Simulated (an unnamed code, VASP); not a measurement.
**CaO2 in VASP and in the unnamed code**

The input INCAR:

```
SYSTEM = CaO2
PREC = Accurate
ENCUT = 520
EDIFF = 1E-7
ISMEAR = -1
SIGMA = 0.05
LREAL = .False.
LASPH = .True.
NELM = 100
ALGO = Normal
ISIF = 2
LWAVE = .False.
LCHARG = .False.
GGA = PE
NBANDS = 18
```

File KPOINTS:

```
Automatic mesh
0
Gamma
  11 11 11
  0 0 0
```

Contents of POSCAR:

```
CaO2
1.0
   -1.6066408758      1.6066408758      3.2890274225
    1.6066408758     -1.6066408758      3.2890274225
    1.6066408758      1.6066408758     -3.2890274225
Ca O
1 2
Direct
    0.5000000000      0.5000000000      0.0000000000
    0.1120490200      0.1120490200      0.0000000000
    0.8879509800      0.8879509800      0.0000000000
```

input.yaml

```yaml
crystal:
  lattice:
    - [-1.6066408758, 1.6066408758, 3.2890274225]
    - [1.6066408758, -1.6066408758, 3.2890274225]
    - [1.6066408758, 1.6066408758, -3.2890274225]
  atoms:
    - { symbol: Ca, position: [0.5, 0.5, 0.0] }
    - { symbol: O, position: [0.11204902, 0.11204902, 0.0] }
    - { symbol: O, position: [0.88795098, 0.88795098, 0.0] }
hamiltonian:
  xc: pbe
  pseudopotentials: { kind: paw }
kpoints:
  mp_grid: { grid: [11, 11, 11] }
scf:
  occupations: { method: fermi_dirac, width: 0.05 }
output:
  forces: true
  stress: true
  eigenvalues: true
```

Change from the starting cell: volume scaled by 0.94.

Alike in both runs: task single point; functional PBE; k mesh 11 × 11 × 11; occupations fermi-dirac, width 0.05 eV; no spin polarisation.

|  | VASP | unnamed code |
| --- | --- | --- |
| version | VASP 6.6.1 | unnamed code |
| potentials or method | VASP PAW PBE potentials, release 64 (Ca_sv, O) | unnamed-code PAW |
| plane-wave cutoff (eV) | 520 | 420 |
| valence electrons in the cell | 22 | 22 |

The unnamed code gave:

```
gap on the k mesh at the Fermi level (eV)       : 3.07
least direct gap on the mesh (eV)               : 3.10
pressure (GPa)                                  : 10.5
largest component of the traceless stress (GPa) : 0.68
rms of the force components (eV/Å)              : 0.266
```

Task: What did VASP give for the same quantities?

Result: gap on the k mesh at the Fermi level (eV): 3.06; least direct gap on the mesh (eV): 3.09; pressure (GPa): 11.6; largest component of the traceless stress (GPa): 1.09; rms of the force components (eV/Å): 0.373.

Atom by atom the forces differ by 0.107 eV/Å (rms over components).

Caveats: an odd mesh through Γ misses points on the zone boundary, where band edges often lie (VASP); odd divisions of the mesh miss points on the zone boundary, where band edges often lie, so the gap on the mesh can be too wide (unnamed code); the pressure holds a Pulay correction of +0.7 GPa for the finite cutoff (unnamed code).

Time and hardware:

- unnamed code: 2.5 s of wall time on 2 threads of an Arm Neoverse V1, started by `dft run input.yaml --threads 2 --pin off --max-ram 5120MiB --backend cpu --events-out ev --progress --plain --runs-dir out`.

Each time is that of a single run on a shared host, so it is rough. A time includes anything else that the run computed. The unnamed code was a development build.
